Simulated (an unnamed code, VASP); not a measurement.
One calculation of CsI, two programs

```
Cs I
1.0
     4.53605    0.00000    0.00000
     0.00000    4.53605    0.00000
     0.00000    0.00000    4.53605
Cs I
1 1
Direct
  0.00000 0.00000 0.00000
  0.50000 0.50000 0.50000
```

Change from the starting cell: volume scaled by 0.98.

Alike in both runs: task single point; functional PBE; k mesh 6 × 6 × 6; occupations fermi-dirac, width 0.05 eV; no spin polarisation.

```csv
,VASP,unnamed code
version,VASP 6.6.1,unnamed code
potentials or method,"VASP PAW PBE potentials, release 64 (Cs_sv, I)",unnamed-code NC
plane-wave cutoff (eV),520,952
valence electrons in the cell,16,16
```

|  | VASP | unnamed code | unnamed code less VASP |
| --- | --- | --- | --- |
| gap on the k mesh at the Fermi level (eV) | 3.94 | 3.95 | +0.010 |
| least direct gap on the mesh (eV) | 4.03 | 4.04 | +0.006 |
| pressure (GPa) | 1.1 | 1.0 | -0.04 |

Caveats: spin-orbit coupling is left out, which moves the levels of the heavy elements. A k mesh can miss the band edges.

Run times:

- unnamed code: 2.3 s of wall time on 2 threads of an Arm Neoverse V2, started by `dft run input.yaml --threads 2 --pin off --max-ram 5120MiB --backend cpu --events-out ev --progress --plain --runs-dir out`.

Each time is that of a single run on a host shared with other jobs, which can slow it. A time includes anything else that the run computed. The unnamed code was a development build. These times show the scale of the cost.
